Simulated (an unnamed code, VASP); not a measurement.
HfB in VASP and in the unnamed code

```
Hf B
1.0
     0.00000    2.41688    2.41688
     2.41688    0.00000    2.41688
     2.41688    2.41688    0.00000
Hf B
1 1
Direct
  0.49951 0.50148 0.50049
  0.00815 0.97559 0.99185
```

Change from the starting cell: mode 4 frozen in at -0.079 Å and mode 6 at -0.039 Å (largest displacements).

Alike in both runs: task single point; functional PBE; k mesh 16 × 16 × 16; occupations gaussian, width 0.15 eV; no spin polarisation.

|  | VASP | unnamed code |
| --- | --- | --- |
| version | VASP 6.6.1 | unnamed code |
| potentials or method | VASP PAW PBE potentials, release 64 (Hf_pv, B) | scalar-relativistic, plane waves, PAW |
| plane-wave cutoff (eV) | 520 | 520 |
| valence electrons in the cell | 13 | 29 |

VASP gave:

| Quantity | Value |
| --- | --- |
| gap on the k mesh at the Fermi level (eV) | none |
| pressure (GPa) | 0.6 |
| largest component of the traceless stress (GPa) | 0.89 |
| rms of the force components (eV/Å) | 0.426 |

Problem. Estimate the unnamed code's values.

Solution. gap on the k mesh at the Fermi level (eV): none; pressure (GPa): 0.5; largest component of the traceless stress (GPa): 0.88; rms of the force components (eV/Å): 0.427.

Atom by atom the forces differ by 0.001 eV/Å (rms over components). A gap of «none» marks a metal or a gap that the smearing closes. The two sets of potentials don't hold the same shells in valence.

Spin-orbit coupling is left out, which matters for the levels of Hf.

How long it took:

- unnamed code: 79 s of wall time on 1 thread of an Arm Neoverse V1, started by `dft run input.yaml --threads 1 --pin off --max-ram 2048MiB --backend cpu --events-out ev --progress --plain --runs-dir out`.

Each time is that of a single run on a host shared with other jobs, which can slow it. A time includes anything else that the run computed. The unnamed code was a development build.
